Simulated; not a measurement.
## How the vibrations of InP change with volume

These are results of DFT LDA, scalar-relativistic, plane waves, PAW, not measurements. Plane waves to 420 eV; Γ-centred k mesh 14×14×14; Fermi-Dirac smearing of 0.15 eV. No spin polarisation. Phonons by linear response, acoustic sum rule imposed.

Relaxed structure:
```cif
data_structure
_symmetry_space_group_name_H-M 'Fm-3m'
_symmetry_Int_Tables_number 225
_cell_length_a 5.4193
_cell_length_b 5.4193
_cell_length_c 5.4193
_cell_angle_alpha 90.000
_cell_angle_beta 90.000
_cell_angle_gamma 90.000
_cell_volume 159.16
loop_
_atom_site_label
_atom_site_type_symbol
_atom_site_symmetry_multiplicity
_atom_site_Wyckoff_symbol
_atom_site_fract_x
_atom_site_fract_y
_atom_site_fract_z
_atom_site_occupancy
In1 In 4 a 0.00000 0.00000 0.00000 1
P1 P 4 b 0.50000 0.00000 0.00000 1
```

In a metal, frequencies depend on the k mesh and the smearing, soft modes most.

Cells at 0.98 and 1.02 times the equilibrium volume were relaxed in shape and atoms as far as symmetry leaves them free; γ = −d ln ν / d ln V, modes matched by rank.

Task: Give the optical frequencies at Γ (cm⁻¹) at the three volumes and the mode Grüneisen parameters.

Result:
```
0.98 V    V  1.02 V     γ  degeneracy
   188  176     165  3.32           3
```

Task: What pressures hold the two strained cells, and what bulk modulus follows?

Result: 1.88 GPa at 0.98 V and -1.68 GPa at 1.02 V, so B = −dP/d ln V ≈ 89 GPa.

This rock-salt form isn't the usual stable structure of the compound.

Wall times, where recorded: LDA single point (2 runs, 2 atoms), 2.4 to 2.8 s each on one thread of Intel Xeon Platinum 8488C (Sapphire Rapids); LDA phonon run (3 runs), 24 to 31 s each on one thread of Intel Xeon Platinum 8488C (Sapphire Rapids); LDA cell relaxation (2 atoms), 27 s on one thread of Intel Xeon at 2.5 GHz (Skylake/Cascade Lake). The times give a sense of scale, and aren't a controlled comparison. The hosts were shared, and the program was a development build.
